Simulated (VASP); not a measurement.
Crystal: CSO.

```xyz
3
Lattice="3.2940 1.9018 2.0235 -3.2940 1.9018 2.0235 0.0000 -3.8036 2.0235" Properties=species:S:1:pos:R:3 pbc="T T T"
S    -0.0025   -0.0049    3.2824
O    -0.0063    0.0151    5.9966
C     0.0245   -0.0200    4.8528
```

The cell comes from a database or a generator and needn't be the stable form of this composition.

The cell isn't the ideal one: atoms moved at random, drawn with an rms of 0.02 Å.

* Program: VASP 6.6.1
* Task: relaxation of the atoms
* Functional: PW91
* Dispersion: D4
* Potentials or basis: VASP PAW PBE potentials, release 64 (S, O, C)
* Cutoff: 800 eV
* k mesh: 7 × 7 × 7
* Occupations: gaussian, width 0.1 eV
* Spin: no spin polarisation

At the start: pressure 1.6 GPa; volume 25.35 Å³/atom.

Problem. Where does the relaxation end?

Solution. Over 8 steps the energy falls by 17.7 meV/atom; space group R3m (No. 160, to 0.05 Å).

Step by step:
```
step  energy change (eV)  largest force (eV/Å)  pressure (GPa)
   1              0.0000                3.4025            1.62
   2              2.3964               18.6957           -1.48
   3             -0.0457                0.6435           -0.43
   4             -0.0466                0.3464           -0.23
   5             -0.0512                0.1977           -0.39
   6             -0.0529                0.1490           -0.60
   7             -0.0489                1.0120            0.09
   8             -0.0530                0.0899           -0.50
```

Final structure:
```
S O C
1.0
     3.29399    1.90179    2.02352
    -3.29399    1.90179    2.02352
     0.00000   -3.80357    2.02352
S O C
1 1 1
Direct
  0.53990 0.54068 0.54157
  0.99236 0.99067 0.99040
  0.79799 0.79710 0.79770
```

Caveat: the standard files for N, O and F lose accuracy on very short bonds; the PAW data sets were made with another functional, which shifts forces and pressure a little.

Cost: the PW91+D4 relaxation behind this (3 atoms in its input) took 9.9 min on one MPI rank of Intel Xeon Platinum 8559C (Emerald Rapids). Command: `mpirun -np 1 vasp_std > vasp.out`. The host was shared, so the time is rough.
